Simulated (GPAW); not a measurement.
Ag3Au4 in GPAW: the effect of functional

Ag3Au4, a slab with vacuum:

```
CELL_PARAMETERS angstrom
2.91518 0.00000 0.00000
-1.45759 2.52462 0.00000
0.00000 0.00000 29.19192
ATOMIC_POSITIONS crystal
Au 0.33333 0.66667 0.25692
Ag 0.66667 0.33333 0.33795
Au 0.00000 0.00000 0.41897
Ag 0.33333 0.66667 0.50000
Au 0.66667 0.33333 0.58103
Ag 0.00000 0.00000 0.66205
Au 0.33333 0.66667 0.74308
```

The cell isn't the ideal one: the (0 0 1) slab of AgAu, cut from the database cell, not relaxed.

Alike in all runs:

| Quantity | Value |
| --- | --- |
| Program | GPAW 26.7.0 |
| Task | single point |
| Cutoff | 450 eV |
| Basis | pw |
| k mesh | 10 × 10 × 1 |
| Occupations | fermi-dirac, width 0.05 eV |
| Spin | no spin polarisation |

```csv
functional,potentials or basis,largest force (eV/Å),work function (eV)
LDA,the program's PAW data sets (release 1.2.1) made for this functional,0.41,5.28
PBE,GPAW PAW data sets (gpaw-data 1.2.1),0.15,4.86
PBEsol,PAW data sets generated in the run's folder for this functional,?,?
RPBE,the program's PAW data sets (release 1.2.1) made for this functional,0.33,4.67
r2SCAN,GPAW PAW data sets (gpaw-data 1.2.1),0.08,4.80
vdW-DF-cx,GPAW PAW data sets (gpaw-data 1.2.1),0.07,5.02
BEEF-vdW,GPAW PAW data sets (gpaw-data 1.2.1),0.47,5.00
revPBE,the program's PAW data sets (release 1.2.1) made for this functional,0.28,4.69
WC,PAW data sets generated in the run's folder for this functional,0.16,4.98
```

Task: What does the run with functional PBEsol give?

Result: Largest force 0.20 eV/Å; work function 5.00 eV.

Caveats: the PAW data sets were made with another functional, which shifts forces and pressure a little (some runs).

Timing: 9 timed runs behind this (inputs of 7 atoms) took 2 to 5.3 min of wall time each (median 3 min), on one thread of Intel Xeon Platinum 8375C (Ice Lake). Of these: revPBE single point, 2 min; PBE single point, 2.4 min; WC single point, 2.4 min; LDA single point, 3 min; BEEF-vdW single point, 3.4 min; r2SCAN single point, 5.3 min. The times give a sense of scale, and aren't a controlled comparison. The hosts were shared with other jobs.
